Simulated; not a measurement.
YbS:

```
Yb S
1.0
     0.00000    2.83850    2.83850
     2.83850    0.00000    2.83850
     2.83850    2.83850    0.00000
Yb S
1 1
Direct
  0.50000 0.50000 0.50000
  0.00000 0.00000 0.00000
```

Base run:

| Property | Result |
| --- | --- |
| Program | unnamed code |
| Functional | PBE |
| Potentials or basis | built-in PAW |
| Cutoff | 420 eV (not typed: the program's choice for these potentials) |
| k mesh | 7 × 7 × 7 |
| Occupations | fermi-dirac, width 0.05 eV |
| Spin | collinear spin, ferromagnetic start |
| Starting moments | [0.5, 0.0] μB |
| Fixed moment | 0.5 μB |

Its results: pressure -3.3 GPa; site moments Yb +0.32; S +0.02 μB.

Task: After a change of settings the same cell gave: pressure -5.9 GPa; site moments Yb +1.08; S +0.26 μB. Which change was it?
A. fixed moment from 0.5 μB to 1.2 μB; moments at the start from [0.5, 0.0] to [1.2, 0.0]
B. fixed moment from 0.5 μB to 0.2 μB; moments at the start from [0.5, 0.0] to [0.2, 0.0]
C. fixed moment from 0.5 μB to 2 μB; moments at the start from [0.5, 0.0] to [2.0, 0.0]
D. fixed moment from 0.5 μB to 1 μB; moments at the start from [0.5, 0.0] to [1.0, 0.0]

Result: C.

Caveats: the total moment is fixed, so each spin has its own Fermi level; the thresholds are loose for stress.

Time and hardware: 7 timed runs behind this (PBE single point; inputs of 2 atoms) took 1.4 to 2.8 s of wall time each (median 1.4 s), on 2 threads of Intel Xeon Platinum 8488C (Sapphire Rapids). Launch command: `dft run input.yaml --threads 2 --pin off --max-ram 5632MiB --backend cpu --events-out ev --progress --plain --runs-dir out`. The hosts were shared with other jobs. The program was a development build.
